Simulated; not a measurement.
## WO₃: a ladder of calculations

Cell of run 1: a Materials Project structure (computed, not necessarily an observed phase).

Space group P4/ncc:1 (No. 130); a = 5.2366, c = 7.8992 Å.

```
site  Wyckoff  site symmetry       x       y       z
   W       4c            4..  0.0000  0.5000  0.2167
  O5       8f            ..2  0.2970  0.2970  0.7500
 O13       4c            4..  0.0000  0.5000  0.9942
```

One atom of each set is listed.

All runs are DFT with the program (plane waves and PAW, scalar-relativistic unless spin–orbit coupling is named, Γ-centred meshes, Fermi–Dirac smearing where given) in this cell.

Run 1: PBE, atoms as given; 420 eV, 4×4×3 k-points, smearing 0.02 eV.
Run 2: r2SCAN, atoms as given; 500 eV, 4×4×3 k-points, smearing 0.02 eV.
Run 3: PBE with spin–orbit coupling, atoms as given; 420 eV, 4×4×3 k-points, smearing 0.02 eV.

```tsv
run	W V_zz (η)	O5 V_zz (η)	O13 V_zz (η)
1	18.31 (0.00)	4.51 (0.46)	1.76 (0.00)
2	?	?	?
3	17.94 (0.00)	4.59 (0.45)	1.83 (0.00)
```

V_zz in 10²¹ V/m².

Q: Estimate the row of run 2.

A: W: 19.32 (0.00); O5: 4.81 (0.41); O13: 1.90 (0.00). It lies nearest to run 1, from whose tensors on these sites it differs by 1.01 at most (largest principal value of the difference, on W). Taken one at a time, the functional (r2SCAN with its higher cutoff) moves the tensors on these sites by up to 1.01 (largest principal value of the change, on W), spin–orbit coupling by 0.37 (W).

In run 2 the atoms aren't at the calculated equilibrium (largest force 0.50 eV/Å).

Timing: 3 timed runs behind this (inputs of 16 atoms) took 19 s to 2.8 min of wall time each, on one thread of Arm Neoverse V1. Launch command: `dft run input.yaml --threads 1 --pin off --max-ram 2560MiB --backend cpu --events-out ev --progress --plain --runs-dir out`. The hosts were shared with other jobs. The program was a development build.
